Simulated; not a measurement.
**Formation energy of LaSF**

The computed numbers are results of r²SCAN, scalar-relativistic (no spin polarisation) in a plane-wave PAW code at 500 eV, Γ-centred 6×6×4 mesh, 0.05 eV Gaussian smearing; PAW files: the program's generated set soft_2.

The chain of runs began from a cell as deposited in COD, expanded in volume.

The structure is tetragonal, space group P4/nmm (No. 129). Conventional cell: a = 4.054 Å, b = 4.054 Å, c = 6.974 Å, α = 90.00°, β = 90.00°, γ = 90.00°. La (site symmetry 4mm) has 4 F at 2.58 Å and 1 S at 2.94 Å as nearest neighbours. S (site symmetry 4mm) is surrounded by 5 La at 2.94 to 2.98 Å and 4 F at 3.16 Å. F (site symmetry -4m2) is surrounded by 4 La at 2.58 Å and 4 F at 2.87 Å. (Shells end 15 % past the nearest neighbour.)

The elements were computed in their standard states (gases as isolated molecules) with the same datasets, cutoff and functional. Absolute energies hang on the potentials; compare differences alone.

Energy of the relaxed cell (6 atoms, smearing extrapolated to zero): -15975.449 eV. Elements, in eV/atom: La -6264.678, S -905.816, F -806.856.

Problem. What is the formation energy?

Solution. [-15975.449 − (2 × -6264.678 + 2 × -905.816 + 2 × -806.856)] / 6 = -3.46 eV/atom, or -334 kJ per mole of atoms.

The value is for 0 K, without zero-point energy and without any correction for the binding of gas molecules. Uncorrected semilocal values for oxides, chalcogenides and halides often miss by tenths of an eV an atom. A negative value shows stability against the elements alone, not against other compounds or structures.

Bader charges against formal ones: La +2.10 (+3), S −1.27 (−2), F −0.83 (−1). The cations give up 70 % of the formal charge; Bader charges stay under formal ones because the anions' density reaches into the cations' basins.

Formal charges La³⁺, S²⁻, F⁻ balance and leave closed shells on every ion, so a band insulator is expected, and the gap is 1.87 eV.

Kohn–Sham gaps of semilocal functionals lie under measured ones, often by a third or more. Spin–orbit coupling, which matters for such heavy elements, is left out.

The r2SCAN single point behind this (6 atoms in its input) took 25 s on 4 threads of Arm Neoverse V1, with a peak memory of 0.88 GiB. Launch command: `dft run input.yaml --threads 4 --pin off --max-ram 8192MiB --backend cpu --events-out ev --progress --plain --runs-dir out`. The host was shared with other jobs. The program was a development build.
